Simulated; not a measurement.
A plane-wave DFT run (scalar-relativistic PAW potentials unless the input names others): input and command.

```yaml
crystal:
  lattice:
    - [3.2899984505, 0.0, 0.0]
    - [-1.6449992252, 2.8492222365, 0.0]
    - [0.0, 0.0, 12.97]
  atoms:
    - { symbol: W, position: [0.3333333333, 0.6666666667, 0.25] }
    - { symbol: W, position: [0.6666666667, 0.3333333333, 0.75] }
    - { symbol: Se, position: [0.3088069411, 0.7336740164, 0.621] }
    - { symbol: Se, position: [0.6666666667, 0.3333333333, 0.121] }
    - { symbol: Se, position: [0.3333333333, 0.6666666667, 0.879] }
    - { symbol: Se, position: [0.6666666667, 0.3333333333, 0.379] }
basis:
  ecutwfc: "80 eV"
kpoints:
  mp_grid: { grid: [12, 12, 2] }
hamiltonian:
  xc: lda
scf:
  occupations: { method: gaussian, width: 0.05 }
  max_iter: 60
output:
  forces: true
  eigenvalues: true
  stress: true
```

```bash
dft run input.yaml --threads 2 --pin off --max-ram 5120MiB --backend cpu --events-out ev --progress --plain --runs-dir out
```

Abridged log:
```
Basis set: ecut = 80 eV, 217 PW (Γ)
Bands: 56, of which v1, the nominal top of the filled ones, is band 46 counted from 1 (45 counted from 0)
Symmetry: 1 space group operations
k-points: 148 of 288 (time reversal used)
SCF iter   1: F=—  HF=-40843.538990 eV  |F-HF|=—  |Δ(HF+E_count)|=         —  Δρ=7.14e-1  dr2=4.07e2  ethr=1.77e-3  ⟨swp⟩=1.0  Hψ=29299  notcnv=0
SCF iter   2: F=—  HF=-40363.519085 eV  |F-HF|=—  |Δ(HF+E_count)|=    4.80e2  Δρ=1.77e-1  dr2=4.55e1  ethr=1.77e-3  ⟨swp⟩=12.0  Hψ=41344  notcnv=0  defer=466
SCF iter   3: F=—  HF=-40329.599305 eV  |F-HF|=—  |Δ(HF+E_count)|=    3.39e1  Δρ=2.08e-2  dr2=8.01e-1  ethr=1.77e-3  ⟨swp⟩=8.0  Hψ=25014  notcnv=0  defer=390
SCF iter   4: F=—  HF=-40329.355585 eV  |F-HF|=—  |Δ(HF+E_count)|=   2.44e-1  Δρ=7.48e-3  dr2=1.58e-1  ethr=8.70e-4  ⟨swp⟩=5.6  Hψ=15891  notcnv=0  defer=399
SCF iter   5: F=—  HF=-40329.321463 eV  |F-HF|=—  |Δ(HF+E_count)|=   3.41e-2  Δρ=1.55e-3  dr2=9.01e-3  ethr=1.71e-4  ⟨swp⟩=4.3  Hψ=11962  notcnv=0  defer=388
SCF iter   6: F=—  HF=-40329.318714 eV  |F-HF|=—  |Δ(HF+E_count)|=   2.75e-3  Δρ=3.95e-4  dr2=7.09e-4  ethr=9.79e-6  ⟨swp⟩=2.1  Hψ=10560  notcnv=0  defer=368
SCF iter   7: F=—  HF=-40329.318605 eV  |F-HF|=—  |Δ(HF+E_count)|=   1.09e-4  Δρ=1.27e-4  dr2=1.02e-4  ethr=7.70e-7  ⟨swp⟩=2.1  Hψ=9587  notcnv=0  defer=368
SCF iter   8: F=—  HF=-40329.318590 eV  |F-HF|=—  |Δ(HF+E_count)|=   1.47e-5  Δρ=3.68e-5  dr2=4.51e-6  ethr=1.11e-7  ⟨swp⟩=1.9  Hψ=8841  notcnv=0  defer=367
SCF iter   9: F=—  HF=-40329.318595 eV  |F-HF|=—  |Δ(HF+E_count)|=   4.37e-6  Δρ=1.13e-5  dr2=3.53e-7  ethr=4.90e-9  ⟨swp⟩=2.0  Hψ=9916  notcnv=0  defer=368
SCF iter  10: F=-40329.318594 eV  HF=-40329.318595 eV  |F-HF|=3.13e-9  |Δ(HF+E_count)|=   3.29e-8  Δρ=2.19e-6  dr2=6.37e-9  ethr=1.09e-10  ⟨swp⟩=12.6  Hψ=35267  notcnv=0
SCF 1 converged in 10 iterations: F = -40329.318594 eV  dr2 = 6.37e-9
SCF converged after 10 iterations
Free energy (F): -40329.318594 eV
Harris-Foulkes:  -40329.318595 eV  (|F-HF|=3.13e-9)
Internal energy: -40329.317590 eV  (E = F + TS)
E sigma→0 (E₀):  -40329.318092 eV
Entropy (-TS):   -0.001004 eV (-0.167 meV/atom)
Fermi energy:    12.323748 eV
--- Forces (eV/Å), atoms counted from 1 ---
  atom   1  W     -0.02531226    -0.04110712     0.15962438
  atom   2  W     -3.81970407     1.66731000    -2.06191812
  atom   3  Se    -0.44574494    -0.61616626   -17.78103645
  atom   4  Se     1.04145567    -1.86210495   -19.75797656
  atom   5  Se     5.03648917    -5.02567333    23.15268810
  atom   6  Se    -1.78457030     5.86267667    16.28343561
--- Stress (GPa, compression-positive) ---
      -10.303903      -7.636233      20.514851
       -7.636233      -4.599450     -39.133302
       20.514851     -39.133302     -26.489326
  P = ⅓ Tr σ = -13.7976 GPa (-137.976 kbar)
```

Q: What is wrong with this input?

A: The fault is a cutoff far too low (basis.ecutwfc: 420 → "80 eV", the first being the value of the sound run). Setting it back cures it. The log, from which this was withheld above, says: «Warning: basis.ecutwfc = 80 eV is below the records' recommended 420 eV, and the density's cutoff is lower with it unless basis.ecutrho_ratio is high enough to keep the records' density cutoff: compare with a run at a higher cutoff» The run converged all the same, with an energy at zero smearing 244.5 eV/atom above the reference's, pressure -13.80 GPa, largest force 24.221 eV/Å, no gap on the mesh, so convergence alone doesn't show that an input is right. A reference run from the same start on usual settings converged with pressure -3.14 GPa, largest force 2.242 eV/Å, gap on the mesh 0.87 eV.

It took 12 s on 2 threads of Arm Neoverse V1 (shared host), peak memory 0.37 GiB.